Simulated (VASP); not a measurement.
# BN (Pnma) in VASP: notebook

Runs on BN. Level: LDA. Tasks: single point.

Everything below comes from runs of VASP 6.6.1. Logs are shortened: lines on timing, memory, paths and dates and some standing lists are left out, and cuts for length are marked.

## Step 1: The structure

It takes space group Pnma (No. 62, orthorhombic). The conventional cell has a = 4.880 Å, b = 2.591 Å, c = 4.292 Å, α = 90.00°, β = 90.00°, γ = 90.00°. Around N (site symmetry m) lie 4 B at 1.51 to 1.65 Å. B (site symmetry m) has 4 N at 1.51 to 1.65 Å as nearest neighbours.

Measurements of this composition are mostly on another form, of space group No. 194.

## Step 2: Single point, LDA

Input file INCAR:

```
PREC = Accurate
ENCUT = 340
EDIFF = 1E-7
ISMEAR = 0
SIGMA = 0.05
LREAL = F
LASPH = T
NELM = 100
ALGO = Normal
ISIF = 2
LWAVE = F
LCHARG = F
NBANDS = 26
ADDGRID = F
```

Input file KPOINTS:

```
Automatic mesh
0
Gamma
  5 9 6
```

Input file POSCAR:

```
BN
1.0
    4.8800890000      0.0000000000      0.0000000000
    0.0000000000      2.5914640000      0.0000000000
    0.0000000000      0.0000000000      4.2920490000
N B
4 4
Direct
    0.3211300000      0.7500000000      0.1064860000
    0.6788700000      0.2500000000      0.8935140000
    0.1788700000      0.2500000000      0.6064860000
    0.8211300000      0.7500000000      0.3935140000
    0.3404130000      0.2500000000      0.9070960000
    0.1595870000      0.7500000000      0.4070960000
    0.8404130000      0.2500000000      0.5929040000
    0.6595870000      0.7500000000      0.0929040000
```

Potentials or basis: VASP PAW LDA potentials, release 64 (N, B).

Command:

```sh
> cat potpaw_LDA.64/N/POTCAR potpaw_LDA.64/B/POTCAR > POTCAR
> mpirun -np 1 vasp_std > vasp.out
```

OUTCAR:

```text
PREC = Accurate
   ENCUT = 340
   EDIFF = 1E-7
   ISMEAR = 0
   LREAL = F
   LASPH = T
   NELM = 100
   ISIF = 2

 Found     60 irreducible k-points:

 Following reciprocal coordinates:
            Coordinates               Weight
  0.000000  0.000000  0.000000      1.000000
  0.200000  0.000000  0.000000      2.000000
  0.400000  0.000000  0.000000      2.000000
  0.000000  0.111111  0.000000      2.000000
  0.200000  0.111111  0.000000      4.000000
  0.400000  0.111111  0.000000      4.000000
   k-points           NKPTS =     60   k-points in BZ     NKDIM =     60   number of bands    NBANDS=     26
   number of dos      NEDOS =    301   number of ions     NIONS =      8
   total plane-waves  NPLWV =  13440
   dimension x,y,z NGX =    30 NGY =   16 NGZ =   28
   dimension x,y,z NGXF=    60 NGYF=   32 NGZF=   56
   ions per type =               4   4
   NGX,Y,Z   is equivalent  to a cutoff of  10.22, 10.26, 10.85 a.u.
   NGXF,Y,Z  is equivalent  to a cutoff of  20.44, 20.53, 21.69 a.u.
 SYSTEM =  unknown system
   PREC   = accura    normal or accurate (medium, high low for compatibility)
   ISTART =      0    job   : 0-new  1-cont  2-samecut
   ICHARG =      2    charge: 1-file 2-atom 10-const
   ISPIN  =      1    spin polarized calculation?
   LNONCOLLINEAR =      F non collinear calculations
   LSORBIT =      F    spin-orbit coupling
   LASPH  =      T    aspherical Exc in radial PAW
   ENCUT  =  340.0 eV  24.99 Ry    5.00 a.u.   7.34  3.90  6.45*2*pi/ulx,y,z
   NELM   =    100;   NELMIN=  2; NELMDL= -5     # of ELM steps
   EDIFF  = 0.1E-06   stopping-criterion for ELM
   LREAL  =      F    real-space projection
   EDIFFG = 0.1E-05   stopping-criterion for IOM
   NSW    =      0    number of steps for IOM
   IBRION =     -1    ionic relax: 0-MD 1-quasi-New 2-CG
   NFREE  =      0    steps in history (QN), initial steepest desc. (CG)
   ISIF   =      2    stress and relaxation
   ISYM   =      2    0-nonsym 1-usesym 2-fastsym
   POTIM  = 0.5000    time-step for ionic-motion
   TEBEG  =    0.0;   TEEND  =   0.0 temperature during run
   PSTRESS=    0.0 pullay stress
   NELECT =      32.0000    total number of electrons
   NUPDOWN=      -1.0000    fix difference up-down
   EMIN   =  10.00;   EMAX   =-10.00  energy-range for DOS
   EFERMI =   0.00;   METHOD = LEGACY
   ISMEAR =     0;   SIGMA  =   0.05  broadening in eV -4-tet -1-fermi 0-gaus
   EFERMI_NEDOS =   21; number of points for ismear=-14 and -15
   IALGO  =     38    algorithm
   IMIX   =      4    mixing-type and parameters
     AMIX     =   0.40;   BMIX     =  1.00
     AMIX_MAG =   1.60;   BMIX_MAG =  1.00
  volume/ion in A,a.u.               =       6.78        45.79
  Fermi-wavevector in a.u.,A,eV,Ry     =   1.372711  2.594047 25.637923  1.884334
  Thomas-Fermi vector in A             =   2.498293
   LORBIT       =      0    0 simple, 1 ext, 2 COOP (PROOUT), +10 PAW based schemes
   GGA     = CA    functional components
   LHFCALC =     F    Hartree Fock is set to
   AEXX    =    0.0000 exact exchange contribution
   IVDW    =     0    specifies the selected vdW correction
   LEPSILON=     F    determine dielectric tensor
   LRPA    =     F    only Hartree local field effects (RPA)
 non-spin polarized calculation
 Gauss-broadening in eV      SIGMA  =   0.05
  energy-cutoff  :      340.00
  volume of cell :       54.28
 maximum number of plane-waves:       787
 NGX is ok and might be reduce to    30
   NGX = 15   NGY =  7   NGZ = 13

 number of electron      32.0000001 magnetization

 Free energy of the ion-electron system (eV)
  ---------------------------------------------------
  ext. energy  EPLUGINS =         0.00000000
  ---------------------------------------------------
  free energy    TOTEN  =       -75.63704554 eV

  energy without entropy =      -75.63704554  energy(sigma->0) =      -75.63704554

 E-fermi :   5.7869     XC(G=0): -12.1732

 val. band max:        5.5684508076   @ k =   0.0000   0.0000   0.0000
 cond. band min:      11.0687596787   @ k =   0.4000   0.0000   0.3333
 fundamental gap:      5.5003088710
 Fermi energy:         5.7868602183

 k-point     1 :       0.0000    0.0000    0.0000
  band No.  band energies     occupation
      1     -13.9137      2.00000
      2     -11.3324      2.00000
      3     -10.2938      2.00000
      4      -8.5367      2.00000
      5      -3.2020      2.00000
      6      -2.5831      2.00000
[... 18 lines left out ...]
     25      17.1024      0.00000
     26      17.7174      0.00000

 k-point     2 :       0.2000    0.0000    0.0000
  band No.  band energies     occupation
      1     -13.7670      2.00000
      2     -11.8758      2.00000
      3      -9.8191      2.00000
      4      -8.5827      2.00000
      5      -3.3272      2.00000
      6      -3.2067      2.00000
[... 18 lines left out ...]
     25      16.0160      0.00000
     26      17.2935      0.00000

 k-point     3 :       0.4000    0.0000    0.0000
  band No.  band energies     occupation
      1     -13.3384      2.00000
      2     -12.6739      2.00000
      3      -9.2006      2.00000
      4      -8.7780      2.00000
      5      -3.6677      2.00000
      6      -3.6268      2.00000
[... 18 lines left out ...]
     25      16.4629      0.00000
     26      17.2726      0.00000

 k-point     4 :       0.0000    0.1111    0.0000
  band No.  band energies     occupation
      1     -13.7242      2.00000
      2     -11.1670      2.00000
      3     -10.1529      2.00000
      4      -8.4697      2.00000
      5      -3.0702      2.00000
      6      -2.5541      2.00000
[... 18 lines left out ...]
     25      17.2890      0.00000
     26      17.5236      0.00000

 k-point     5 :       0.2000    0.1111    0.0000
  band No.  band energies     occupation
      1     -13.5778      2.00000
      2     -11.7039      2.00000
      3      -9.6905      2.00000
      4      -8.5126      2.00000
      5      -3.1873      2.00000
      6      -3.0780      2.00000
[... 18 lines left out ...]
     25      16.6475      0.00000
     26      17.3547      0.00000

 k-point     6 :       0.4000    0.1111    0.0000
  band No.  band energies     occupation
      1     -13.1531      2.00000
      2     -12.4942      2.00000
      3      -9.0949      2.00000
      4      -8.6952      2.00000
      5      -3.5130      2.00000
      6      -3.4780      2.00000
[... 18 lines left out ...]
     25      16.8987      0.00000
     26      17.4798      0.00000

 [... further k-points ...]

------------------------ aborting loop because EDIFF is reached ----------------------------------------

  FORCE on cell =-STRESS in cart. coord.  units (eV):
  Direction    XX          YY          ZZ          XY          YZ          ZX
  --------------------------------------------------------------------------------------
  -------------------------------------------------------------------------------------
  Total       -9.5983597     -9.8511062     -9.6977382      0.0000000      0.0000000      0.0000000
  in kB     -283.3152890   -290.7756187   -286.2486468      0.0000000      0.0000000      0.0000000
  external PRESSURE =    -286.7798515 kB  Pullay stress =       0.0000000 kB

 VOLUME and BASIS-vectors are now :
 -----------------------------------------------------------------------------
  energy-cutoff  :      340.00
  volume of cell :       54.28
      direct lattice vectors                 reciprocal lattice vectors
     4.880089000  0.000000000  0.000000000     0.204914296  0.000000000  0.000000000
     0.000000000  2.591464000  0.000000000     0.000000000  0.385882266  0.000000000
     0.000000000  0.000000000  4.292049000     0.000000000  0.000000000  0.232988952

 POSITION                                       TOTAL-FORCE (eV/Angst)
 -----------------------------------------------------------------------------------
      1.56714      1.94360      0.45704         0.123344     -0.000000     -0.020204
      3.31295      0.64787      3.83501        -0.123344     -0.000000      0.020204
      0.87290      0.64787      2.60307        -0.123344      0.000000     -0.020204
      4.00719      1.94360      1.68898         0.123344      0.000000      0.020204
      1.66125      0.64787      3.89330        -0.007613     -0.000000      0.013156
      0.77880      1.94360      1.74728         0.007613     -0.000000      0.013156
      4.10129      0.64787      2.54477        -0.007613     -0.000000     -0.013156
      3.21884      1.94360      0.39875         0.007613     -0.000000     -0.013156
 -----------------------------------------------------------------------------------
    total drift:                                0.000000     -0.000000     -0.000000

  FREE ENERGIE OF THE ION-ELECTRON SYSTEM (eV)
  ---------------------------------------------------
  free  energy   TOTEN  =       -75.6370455448 eV

  energy  without entropy=      -75.6370455448  energy(sigma->0) =      -75.63704554
```

It took 65 s on 1 thread of AMD EPYC 7R43 (Zen 3), shared host; peak memory 0.1 GiB.

The run converged, but a check on its numbers failed (symmetry, net force, bounds or a known fault of this set-up), so they aren't taken as properties of the crystal.

Caveat: the cutoff lies under the usual one of these potentials, so the numbers hold a large basis-set error; the pressure on the cell as given is tens of GPa; an odd mesh through Γ misses points on the zone boundary, where band edges often lie.

## Step 3: Single point, LDA

INCAR, as its differences from that of step 2:

```diff
@@ -1,3 +1,3 @@
 PREC = Accurate
-ENCUT = 340
+ENCUT = 460
 EDIFF = 1E-7
```

KPOINTS is that of step 2.

POSCAR is that of step 2.

Potentials or basis: VASP PAW LDA potentials, release 64 (N, B).

Command:

```sh
> cat potpaw_LDA.64/N/POTCAR potpaw_LDA.64/B/POTCAR > POTCAR
> mpirun -np 1 vasp_std > vasp.out
```

Run time: 74 s. Hardware: 1 thread of AMD EPYC 7R43 (Zen 3), shared host; peak memory 0.12 GiB.

The run converged, but some of its settings lie outside the range that counts as converged, so its numbers aren't taken as properties of the crystal.

What came out:

```yaml
Free_energy: -75.6979 eV
Pressure: -11.8 GPa
Largest_force: 0.107 eV/Å
Band_gap_on_the_k_mesh: 5.52 eV, indirect (least direct gap 6.13 eV)
```

Caveat: the cutoff is under 1.25 times the usual one of these potentials, so pressure, stress and relaxed cells hold a basis-set (Pulay) error; an odd mesh through Γ misses points on the zone boundary, where band edges often lie.

(Part 1 of 2 ends here.)
